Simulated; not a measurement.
The system is CdNi3N.

```
CELL_PARAMETERS angstrom
3.84830 0.00000 0.00000
0.00000 3.84830 0.00000
0.00000 0.00000 3.84830
ATOMIC_POSITIONS crystal
Cd 0.00000 0.00000 0.00000
Ni 0.50000 0.50000 0.00000
Ni 0.50000 0.00000 0.50000
Ni 0.00000 0.50000 0.50000
N 0.50000 0.50000 0.50000
```

```yaml
Program: an electronic-structure code
Task: single point
Functional: PBE
Potentials_or_basis: built-in PAW
Cutoff: "420 eV (not typed: the program's choice for these potentials)"
k_mesh: 7 × 7 × 7
Occupations: fermi-dirac, width 0.05 eV
Spin: collinear spin, ferromagnetic start
Starting_moments: "[0.0, 1.0, 1.0, 1.0, 0.0] μB"
```

On this cell: pressure 1.2 GPa; largest force zero by symmetry; net moment 0.00 μB per cell; band gap on the k mesh none (metal or under the smearing width).

The same run follows on a disturbed copy (atoms moved at random, drawn with an rms of 0.05 Å):

```
Cd Ni N
1.0
     3.84830    0.00000    0.00000
     0.00000    3.84830    0.00000
     0.00000    0.00000    3.84830
Cd Ni N
1 3 1
Direct
  0.99119 0.00636 0.00856
  0.50120 0.50912 0.00479
  0.51108 0.98698 0.49013
  0.99337 0.49803 0.50742
  0.50727 0.50273 0.50098
```

Q: What changes?

A: The energy (extrapolated to zero smearing) moves by +14.8 meV/atom; pressure 2.1 GPa; largest force 0.966 eV/Å; net moment 0.00 μB per cell; band gap on the k mesh none (metal or under the smearing width).

Forces on the atoms (eV/Å):
```
Cd   0.465 -0.049 -0.293
Ni  -0.183 -0.244 -0.236
Ni  -0.428  0.765  0.407
Ni   0.675  0.028 -0.019
N   -0.529 -0.500  0.141
```

Stress tensor (GPa, compression positive):
```
 2.19 -0.01 -0.29
-0.01  2.42  0.10
-0.29  0.10  1.84
```

Caveats: the starting moments weren't kept.

Run times: of two timed runs behind this (PBE single point; inputs of 5 atoms), the shorter needed 12 s of wall time and the longer 3 min, on 2 threads of Arm Neoverse N1. Launch command: `dft run input.yaml --threads 2 --pin off --max-ram 5120MiB --backend cpu --events-out ev --progress --plain --runs-dir out`. The hosts were shared, so the times are rough. The program was a development build.
